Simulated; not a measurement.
input.yaml for RbPbCl₃

```yaml
crystal:
  lattice:
    - [6.0476992024, 0.0, 0.0]
    - [0.0, 6.0476992024, 0.0]
    - [0.0, 0.0, 6.0476992024]
  atoms:
    - { symbol: Rb, position: [0.5, 0.5, 0.5] }
    - { symbol: Pb, position: [0.0, 0.0, 0.0] }
    - { symbol: Cl, position: [0.5, 0.0, 0.0] }
    - { symbol: Cl, position: [0.0, 0.5, 0.0] }
    - { symbol: Cl, position: [0.0, 0.0, 0.5] }
basis:
  ecutwfc: 420
kpoints:
  mp_grid: { grid: [4, 4, 4] }
hamiltonian:
  xc: blyp
  hubbard: { sites: [{ species: Cl, l: p, u_eff: 1.6 }] }
scf:
  occupations: { method: gaussian, width: 0.1 }
output:
  forces: true
  stress: true
  eigenvalues: true
```

Command:

```bash
dft run input.yaml --threads 1 --pin off --max-ram 1331MiB --backend cpu --events-out ev --progress --plain --runs-dir out
```

Output, shortened (HF is the Harris–Foulkes energy, dr2 the density residual in eV):

```text
Rb: projections on atomic orbitals take those of the free atom [Ar 3d10] 4s2 4p6 5s1, of charge +0.00 (hamiltonian.pseudopotentials.projection_atoms); the dataset's partial waves leave at most 2.5e-6 of an orbital's norm unspanned inside its sphere
Pb: projections on atomic orbitals take those of the free atom [Xe 4f14] 5d10 6s2 6p2, of charge +0.00 (hamiltonian.pseudopotentials.projection_atoms); the dataset's partial waves leave at most 2.1e-5 of an orbital's norm unspanned inside its sphere
Cl: projections on atomic orbitals take those of the free atom [Ne] 3s2 3p5, of charge +0.00 (hamiltonian.pseudopotentials.projection_atoms); the dataset's partial waves leave at most 2.1e-7 of an orbital's norm unspanned inside its sphere
Pseudopotential: Rb, paw, valence charge 9, recommended cutoff 420 eV (normal)
Pseudopotential: Pb, paw, valence charge 14, recommended cutoff 420 eV (normal)
Pseudopotential: Cl, paw, valence charge 7, recommended cutoff 420 eV (normal)
Crystal: 5 atoms, lattice volume = 221.193 Å³
Basis set: ecut = 420 eV, 4385 PW (Γ), exchange–correlation on 90×90×90 points (8 copies of the dense FFT grid, shifted against one another)
Bands: 27, of which v1, the nominal top of the filled ones, is band 22 counted from 1 (21 counted from 0)
Symmetry: 48 space group operations
Space group: Pm-3m (ITA 221), of the structure as read, at distance tolerance 6.0e-5 Å
k-points: 10 of 64
PAW frozen core: Rb, regenerated for the run's functional, and the local potential with it (the file was generated under x = pbe(κ = 0.804, μ = 0.2195), c = pbe(β = 0.0667))
PAW frozen core: Pb, regenerated for the run's functional, and the local potential with it (the file was generated under x = pbe(κ = 0.804, μ = 0.2195), c = pbe(β = 0.0667))
PAW frozen core: Cl, regenerated for the run's functional, and the local potential with it (the file was generated under x = pbe(κ = 0.804, μ = 0.2195), c = pbe(β = 0.0667))
Initial density: superposition of atomic densities
SCF iter   1: HF=-18475.799759 eV  Δρ=2.25e-2  dr2=2.36e0
SCF iter   2: HF=-18475.122521 eV  Δρ=1.06e-2  dr2=6.70e-1
SCF iter   3: HF=-18474.873050 eV  Δρ=2.68e-3  dr2=3.20e-2
SCF iter   4: HF=-18474.861229 eV  Δρ=6.35e-4  dr2=1.96e-3
SCF iter   5: HF=-18474.860984 eV  Δρ=2.90e-4  dr2=2.81e-4
SCF iter   6: HF=-18474.861037 eV  Δρ=7.28e-5  dr2=1.57e-5
SCF iter   7: HF=-18474.860989 eV  Δρ=1.77e-5  dr2=8.67e-7
SCF iter   8: F=-18474.860990 eV  HF=-18474.860990 eV  Δρ=2.51e-6  dr2=1.40e-8
SCF 1 converged in 8 iterations: F = -18474.860990 eV  dr2 = 1.40e-8
SCF converged after 8 iterations
Free energy (F): -18474.860990 eV
E sigma→0 (E₀):  -18474.860990 eV
Fermi energy:    2.057279 eV
--- Forces (eV/Å), atoms counted from 1 ---
  atom   1  Rb    -0.00000000     0.00000000    -0.00000000
  atom   2  Pb     0.00000000    -0.00000000    -0.00000000
  atom   3  Cl     0.00000000    -0.00000000     0.00000000
  atom   4  Cl     0.00000000     0.00000000    -0.00000000
  atom   5  Cl     0.00000000     0.00000000     0.00000000
--- Stress (GPa, compression-positive) ---
       -1.528398       0.000000       0.000000
        0.000000      -1.528398       0.000000
        0.000000       0.000000      -1.528398
  P = ⅓ Tr σ = -1.5284 GPa (-15.284 kbar)
```

Settings here are deliberately varied, not converged. Forces of this functional on these PAW sets can be off by 10 %. Under a U the state reached may not be the lowest.

Wall time of the runs with 5 atoms in the input: PBE single point, 3 s; BLYP+U single point, 6.2 s. They ran on one thread (processor not recorded). Each time covers all that its run computed. The program was a development build.
